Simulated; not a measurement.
The cell is the one relaxed in the Materials Project (mp-1437), not relaxed further here; entries there can be hypothetical.

Input and log of a run on LiCd: DFT, PBE, all-electron LAPW, scalar-relativistic.

```yaml
crystal:
  lattice:
    - [0.0, 3.3324203919, 3.3324203919]
    - [3.3324203919, 0.0, 3.3324203919]
    - [3.3324203919, 3.3324203919, 0.0]
  atoms:
    - { symbol: Li, position: [0.75, 0.75, 0.75] }
    - { symbol: Li, position: [0.5, 0.5, 0.5] }
    - { symbol: Cd, position: [0.25, 0.25, 0.25] }
    - { symbol: Cd, position: [0.0, 0.0, 0.0] }
kpoints:
  mp_grid: { grid: [11, 11, 11] }
  band_path:
    path:
      - [0.0, 0.0, 0.0]
      - [0.5, 0.0, 0.5]
      - [0.625, 0.25, 0.625]
      - [0.375, 0.375, 0.75]
      - [0.0, 0.0, 0.0]
      - [0.5, 0.5, 0.5]
      - [0.5, 0.25, 0.75]
      - [0.5, 0.0, 0.5]
    npoints: 8
scf:
  occupations: { method: fermi_dirac, width: 0.05 }
hamiltonian:
  xc: pbe
  pseudopotentials: { kind: all_electron, lapw: { basis_error: 0.001 } }
output:
  forces: true
  stress: true
  eigenvalues: true
  populations: true
  dos: { projected: true, de: 0.2, e_range: [-14, 8] }
```

What the program printed:

```
Li: projections on atomic orbitals take those of the free atom 1s2 2s1, of charge +0.00 (hamiltonian.pseudopotentials.projection_atoms)
Cd: projections on atomic orbitals take those of the free atom 1s2 2s2 2p6 3s2 3p6 3d10 4s2 4p6 4d10 5s2, of charge +0.00 (hamiltonian.pseudopotentials.projection_atoms)
LAPW: plane waves up to 7.955 Å⁻¹, error target 1.0e-3 eV per atom; small_component_spin mean_spin; Li in spheres of 1.443 Å, 3 of its electrons in bands, Dirac shells []; Cd in spheres of 1.443 Å, 20 of its electrons in bands, Dirac shells []
Engine: dft
Pseudopotentials: kind: all_electron
Pseudopotential: Li, LAPW, valence charge 3, Koelling and Harmon's equation, gaussian nucleus
Pseudopotential: Cd, LAPW, valence charge 20, Koelling and Harmon's equation, gaussian nucleus
Functional definition: PBE
  parameter kappa = 0.804
  parameter beta = 0.06672455060314922
  exchange = pbe_x(kappa = kappa, mu = beta*pi^2/3)
  correlation = pbe_c(beta = beta)
Crystal: 4 atoms, lattice volume = 74.013 Å³
Basis set: ecut = 241.1063885034124 eV, 609 PW (Γ), exchange–correlation at level 2
Bands: 28, of which v1, the nominal top of the filled ones, is band 23 counted from 1 (22 counted from 0)
Symmetry: 48 space group operations
Space group: Fd-3m (ITA 227), of the structure as read, at distance tolerance 4.2e-5 Å
k-points: 56 of 1331
Non-local potential: Li, projectors of the file, none
Non-local potential: Cd, projectors of the file, none
Initial density: superposition of atomic densities (chi_scale 0.1, normalization cell, long waves kept (reshape's long-wave potential 0.00 eV rms))
Initial wavefunctions: plane waves of lowest kinetic energy (no species holds an atomic orbital)
Functional: x = pbe(κ = 0.804, μ = 0.2195149727645171), c = pbe(β = 0.06672455060314922)
iter 1 solved again at ethr=1.12e-3 eV; its pass at ethr=1.00e-1 eV (dr2=5.14e-1 eV) is discarded
SCF iter   1: F=—  HF=-304881.811707 eV  |F-HF|=—  |Δ(HF+E_count)|=         —  Δρ=1.81e-2  dr2=5.15e-1  ethr=1.12e-3  ⟨swp⟩=2.1  Hψ=10321  notcnv=0
preconditioner: auto → Kerker (q_TF=auto, 2.520 Å⁻¹)  [metal: Δε(μ)=0.007 eV  Ē_g=10.327 eV  σ=0.050 eV  W_gap=0.04  n_scr=14 (ndim 8)  ℏωp=22.0 eV  f_vac=0.000  D(μ)=1.77/eV (n_scr^D=14)]
SCF iter   2: F=—  HF=-304881.358144 eV  |F-HF|=—  |Δ(HF+E_count)|=   4.54e-1  Δρ=7.39e-3  dr2=9.86e-2  ethr=1.12e-3  ⟨swp⟩=3.0  Hψ=4852  notcnv=0
SCF iter   3: F=—  HF=-304881.316731 eV  |F-HF|=—  |Δ(HF+E_count)|=   4.14e-2  Δρ=6.74e-3  dr2=8.48e-2  ethr=2.14e-4  ⟨swp⟩=2.0  Hψ=4449  notcnv=0
SCF iter   4: F=—  HF=-304881.297479 eV  |F-HF|=—  |Δ(HF+E_count)|=         —  Δρ=3.89e-3  dr2=3.11e-2  ethr=1.84e-4  ⟨swp⟩=2.0  Hψ=4725  notcnv=0  defer=1
the basis was enlarged: its passes take 149.2 KiB over the memory plan, 1 of 1 planned eigensolver slots
iter 5 solved again at ethr=5.23e-6 eV; its pass at ethr=6.77e-5 eV (dr2=2.40e-3 eV) is discarded
SCF iter   5: F=—  HF=-304881.288029 eV  |F-HF|=—  |Δ(HF+E_count)|=   9.45e-3  Δρ=9.98e-4  dr2=2.39e-3  ethr=5.23e-6  ⟨swp⟩=2.0  Hψ=7872  notcnv=0
SCF iter   6: F=—  HF=-304881.287285 eV  |F-HF|=—  |Δ(HF+E_count)|=   7.44e-4  Δρ=2.63e-4  dr2=1.21e-4  ethr=5.20e-6  ⟨swp⟩=2.1  Hψ=4447  notcnv=0
SCF iter   7: F=—  HF=-304881.287277 eV  |F-HF|=—  |Δ(HF+E_count)|=   8.05e-6  Δρ=6.51e-5  dr2=4.43e-6  ethr=2.62e-7  ⟨swp⟩=2.4  Hψ=4469  notcnv=0
SCF iter   8: F=—  HF=-304881.287278 eV  |F-HF|=—  |Δ(HF+E_count)|=   1.08e-6  Δρ=1.45e-5  dr2=1.73e-7  ethr=9.62e-9  ⟨swp⟩=2.9  Hψ=4559  notcnv=0
SCF iter   9: F=-304881.287278 eV  HF=-304881.287278 eV  |F-HF|=4.07e-10  |Δ(HF+E_count)|=   7.76e-8  Δρ=2.13e-6  dr2=2.84e-9  ethr=3.76e-10  ⟨swp⟩=2.0  Hψ=4443  notcnv=0
SCF 1 converged in 9 iterations: F = -304881.287278 eV  dr2 = 2.84e-9
NSCF: frozen V_eff on 57 k-points
SCF converged after 9 iterations
Free energy (F): -304881.287278 eV
Harris-Foulkes:  -304881.287278 eV  (|F-HF|=4.07e-10)
Internal energy: -304881.272360 eV  (E = F + TS)
E sigma→0 (E₀):  -304881.279819 eV
Entropy (-TS):   -0.014918 eV (-3.730 meV/atom)
Fermi energy:    9.752216 eV
--- Per-component energies (eV) ---
  E_band       = -1102.226718
  E_kinetic    = 319361.398565
  E_xc         = -8521.664477
  E_electrostatic = -615721.006448  (all electrons and nuclei)
  E_smearing   = -0.014918  (= −TS)
  E_closure    = 0.000000  (closes the sum)
  E_atoms      = -304874.962472  (free atoms, spherical and without spin; not in F)
  Σ components = -304881.287278   (vs F -304881.287278, Δ=0.00e0)
  Basis errors (estimates in eV, not in F): energy 1.3e-4 per atom: plane waves 1.2e-4 (6.3e-5 summed), levels above the bands 7.1e-45, relativity 3.7e-8, radial functions 6.4e-6, core shells 1.7e-7; eigenvalues (radial functions only) 9.7e-7; not estimated: angular momenta, meshes, grids; target (lapw.basis_error) 1.0e-3; muffin-tin radii Li 1.443 Å, Cd 1.443 Å
--- Forces (eV/Å), atoms counted from 1 ---
  atom   1  Li    -0.00000000     0.00000000    -0.00000000
  atom   2  Li    -0.00000000    -0.00000000    -0.00000000
  atom   3  Cd     0.00000000    -0.00000000    -0.00000000
  atom   4  Cd    -0.00000000    -0.00000000    -0.00000000
  max |Σ_I F_I| component: 1.97e-17 eV/Å
--- Stress (GPa, compression-positive) ---
        1.156857       0.000000      -0.000000
        0.000000       1.156857      -0.000000
       -0.000000      -0.000000       1.156857
  P = ⅓ Tr σ = 1.1569 GPa (11.569 kbar)
--- Band table (eV; the first three rows and the last of 56) ---
  k-point 0: bands = ["-92.9878", "-92.9811", "-54.0376", "-54.0376", "-54.0376", "-54.0081", "-54.0081", "-54.0081", "-36.5976", "-36.5744", "0.7377", "0.7377", "0.7377", "0.7734", "0.7734", "1.3946", "1.3946", "1.3946", "1.6190", "1.6190", "2.6673", "13.0954", "13.0954", "13.0954", "13.1363", "13.1363", "13.1363", "14.3577"]
  k-point 1: bands = ["-92.9877", "-92.9812", "-54.0378", "-54.0378", "-54.0374", "-54.0084", "-54.0080", "-54.0080", "-36.5973", "-36.5747", "0.7054", "0.7054", "0.7412", "0.8139", "0.8139", "1.3820", "1.3891", "1.3891", "1.6219", "1.6219", "2.7538", "11.5442", "12.4934", "12.4934", "13.7295", "13.8815", "13.8815", "14.6609"]
  k-point 2: bands = ["-92.9874", "-92.9815", "-54.0383", "-54.0383", "-54.0368", "-54.0090", "-54.0075", "-54.0075", "-36.5963", "-36.5757", "0.6767", "0.6767", "0.7490", "0.8612", "0.8612", "1.3510", "1.3806", "1.3806", "1.6270", "1.6270", "3.0104", "9.9739", "12.0229", "12.0229", "13.5205", "14.0489", "14.0489", "14.8193"]
  k-point 55: bands = ["-92.9848", "-92.9842", "-54.0421", "-54.0416", "-54.0248", "-54.0211", "-54.0042", "-54.0038", "-36.5870", "-36.5848", "0.5849", "0.6018", "0.8953", "0.9874", "1.1026", "1.1751", "1.2200", "1.3032", "1.7072", "1.7262", "5.8417", "6.4074", "8.1048", "8.6662", "13.6488", "14.4371", "15.4654", "15.7795"]
--- Löwdin populations: 4 sites ---
  site symbol       q [e]
     0     Li      2.9665
     1     Li      2.9665
     2     Cd     47.4066
     3     Cd     47.4066
  spilling = 0.012293 (of n_electrons = 102.000000)
```

Run time: the run behind this (4 atoms in its input) took 25 s on one thread (processor not recorded). The program was a development build.
